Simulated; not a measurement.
# How much do the gradients of Cs₂S₅ depend on the method?

Cell: a COD entry whose atoms were relaxed with PBE, the cell held.

```cif
data_Cs2S5
_symmetry_space_group_name_H-M 'P2_12_12_1'
_symmetry_Int_Tables_number 19
_cell_length_a 6.7800
_cell_length_b 7.1480
_cell_length_c 18.4800
_cell_angle_alpha 90.000
_cell_angle_beta 90.000
_cell_angle_gamma 90.000
loop_
_atom_site_label
_atom_site_type_symbol
_atom_site_symmetry_multiplicity
_atom_site_Wyckoff_symbol
_atom_site_fract_x
_atom_site_fract_y
_atom_site_fract_z
Cs1 Cs 4 a 0.9291 0.2453 0.8357
Cs5 Cs 4 a 0.3837 0.4225 0.5159
S9 S 4 a 0.4054 0.9226 0.5274
S13 S 4 a 0.7427 0.3162 0.6512
S17 S 4 a 0.5597 0.1033 0.6914
S21 S 4 a 0.0356 0.2416 0.6541
S25 S 4 a 0.5643 0.8745 0.6202
```

One atom of each set is listed.

First run. Method: Kohn–Sham DFT, PBE, plane waves and PAW, scalar-relativistic, 420 eV cutoff, Γ-centred 5×4×2 k-points, Fermi–Dirac smearing 0.05 eV.

| site | V_zz (10²¹ V/m²) | η |
| --- | --- | --- |
| Cs1 | -4.07 | 0.98 |
| Cs5 | 3.64 | 0.81 |
| S9 | 27.6 | 0.21 |
| S13 | -24.1 | 0.65 |
| S17 | -25.3 | 0.56 |
| S21 | 28.1 | 0.22 |
| S25 | -24.5 | 0.64 |

Second run. The same atoms and settings, except that the functional is r2SCAN and the cutoff is 500 eV.

Task: What does the second run give?

Result: 

| site | V_zz | η | change of V_zz |
| --- | --- | --- | --- |
| Cs1 | -4.31 | 0.96 | -0.24 |
| Cs5 | 3.81 | 0.83 | +0.17 |
| S9 | 28.2 | 0.20 | +0.54 |
| S13 | -24.7 | 0.66 | -0.52 |
| S17 | -25.8 | 0.56 | -0.52 |
| S21 | 28.7 | 0.21 | +0.58 |
| S25 | -25.1 | 0.65 | -0.61 |

The largest change of V_zz is on S25, from -24.5 to -25.1. In per cent, |V_zz| changes by +5 to +6 on Cs, +2 on S (all sites that start above 0.5).

Without spin–orbit coupling (the program notes it for Cs) the gradients can shift by some per cent, and by up to a factor of two, as the program warns.

Of two timed runs behind this (inputs of 28 atoms), the shorter took 6.2 min of wall time and the longer 7.8 min, on 2 threads of Arm Neoverse V1. Launch command: `dft run input.yaml --threads 2 --pin off --max-ram 5120MiB --backend cpu --events-out ev --progress --plain --runs-dir out`. The hosts were shared, and the program was a development build.
